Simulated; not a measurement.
TaO2:

```
CELL_PARAMETERS angstrom
5.00715 0.00000 0.00000
0.00000 5.00715 0.00000
0.00000 0.00000 2.87610
ATOMIC_POSITIONS crystal
Ta 0.50000 0.50000 0.00000
Ta 0.00000 0.00000 0.50000
O 0.78528 0.78528 0.00000
O 0.21472 0.21472 0.00000
O 0.28528 0.71472 0.50000
O 0.71472 0.28528 0.50000
```

The cell comes from a database or a generator and needn't be the stable form of this composition.

Base run:

| Property | Result |
| --- | --- |
| Program | unnamed code |
| Functional | PBEsol |
| Potentials or basis | built-in PAW |
| Cutoff | 420 eV (not typed: the program's choice for these potentials) |
| k mesh | 6 × 6 × 9 |
| Occupations | fermi-dirac, width 0.05 eV |
| Spin | no spin polarisation |
| Hubbard terms | Ta d U = 2 eV |

Its results: band gap on the k mesh none (metal or under the smearing width); pressure -6.6 GPa; largest force 0.098 eV/Å.

Task: After a change of settings the same cell gave: band gap on the k mesh none (metal or under the smearing width); pressure -7.6 GPa; largest force 0.241 eV/Å. Which change was it?
A. hubbard terms from Ta d U = 2 eV to Ta d U = 1 eV
B. hubbard terms from Ta d U = 2 eV to none; hubbard projectors from ortho-atomic (the default) to none
C. hubbard terms from Ta d U = 2 eV to Ta d U = 3 eV

Result: A.

Caveats: spin-orbit coupling is left out, which moves the levels of the heavy elements; U without spin polarisation on a metal has little footing; the PAW data sets come from PBE, with cores solved anew for the run's functional, which leaves a small shift of forces and pressure.

Wall-clock times with 6 atoms in the input: PBEsol+U band structure (7 runs), 11 to 14 s each; PBEsol band structure, 11 s. They ran on 2 threads of Arm Neoverse V1. Launch command: `dft run input.yaml --threads 2 --pin off --max-ram 5632MiB --backend cpu --events-out ev --progress --plain --runs-dir out`. This isn't a like-for-like benchmark. The hosts were shared with other jobs. The program was a development build.
